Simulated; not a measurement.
GdPd3:

```xyz
4
Lattice="4.0800 0.0000 0.0000 0.0000 4.0800 0.0000 0.0000 0.0000 4.0800" Properties=species:S:1:pos:R:3 pbc="T T T"
Gd    0.0000    0.0000    0.0000
Pd    2.0400    2.0400    0.0000
Pd    2.0400    0.0000    2.0400
Pd    0.0000    2.0400    2.0400
```

Alike in all runs: program unnamed; functional PBEsol; potentials or basis built-in PAW; cutoff 420 eV (not typed: the program's choice for these potentials); k mesh 6 × 6 × 6; occupations fermi-dirac, width 0.05 eV.

Q: Only the start or the spin constraint differs. Which run ends lowest in energy?
A. collinear spin, ferromagnetic start of up to 10.5 μB; fixed moment 10.5
B. collinear spin, ferromagnetic start of up to 8.8 μB; fixed moment 8.8
C. collinear spin, ferromagnetic start of up to 1.8 μB; fixed moment 1.8
D. collinear spin, ferromagnetic start of up to 5.2 μB; fixed moment 5.2
E. collinear spin, ferromagnetic start of up to 7 μB; fixed moment 7
F. collinear spin, ferromagnetic start of up to 3.5 μB; fixed moment 3.5

A: E.

| start | free energy over the lowest (meV/atom) | net moment (μB) | site or absolute moments (μB) | gap |
| --- | --- | --- | --- | --- |
| collinear spin, ferromagnetic start of up to 5.2 μB; fixed moment 5.2 | 334.2 | 5.20 | Gd +6.66; Pd -0.37 | - |
| collinear spin, ferromagnetic start of up to 8.8 μB; fixed moment 8.8 | 319.0 | 8.80 | Gd +7.09; Pd +0.38 | - |
| collinear spin, ferromagnetic start of up to 7 μB; fixed moment 7 | 0.0 | 7.00 | Gd +6.92; Pd -0.01 | - |
| collinear spin, ferromagnetic start of up to 3.5 μB; fixed moment 3.5 | 996.0 | 3.50 | Gd +4.79; Pd -0.32 | - |
| collinear spin, program default start; fixed moment 0 | 1936.5 | 0.00 | - | - |
| collinear spin, ferromagnetic start of up to 10.5 μB; fixed moment 10.5 | 902.0 | 10.50 | Gd +7.26; Pd +0.78 | - |
| collinear spin, ferromagnetic start of up to 1.8 μB; fixed moment 1.8 | 1537.7 | 1.80 | Gd +2.31; Pd -0.13 | - |
| collinear spin, ferromagnetic start of up to 14 μB; fixed moment 14 | 2620.7 | 14.00 | Gd +7.76; Pd +1.48 | - |

All polarised runs hold their moment fixed, so the table maps the energy against it. A still lower state may exist.

Caveats: spin-orbit coupling is left out, which moves the levels of the heavy elements; the total moment is fixed, so each spin has its own Fermi level; without U or exact exchange the f levels are misplaced, which can close gaps and shift moments and volumes.

Time and hardware: 8 timed runs behind this (PBEsol single point; inputs of 4 atoms) needed 4.1 to 24 s of wall time each (median 7 s), on 2 threads of Intel Xeon Platinum 8488C (Sapphire Rapids). Launch command: `dft run input.yaml --threads 2 --pin off --max-ram 5632MiB --backend cpu --events-out ev --progress --plain --runs-dir out`. The hosts were shared with other jobs. The program was a development build.
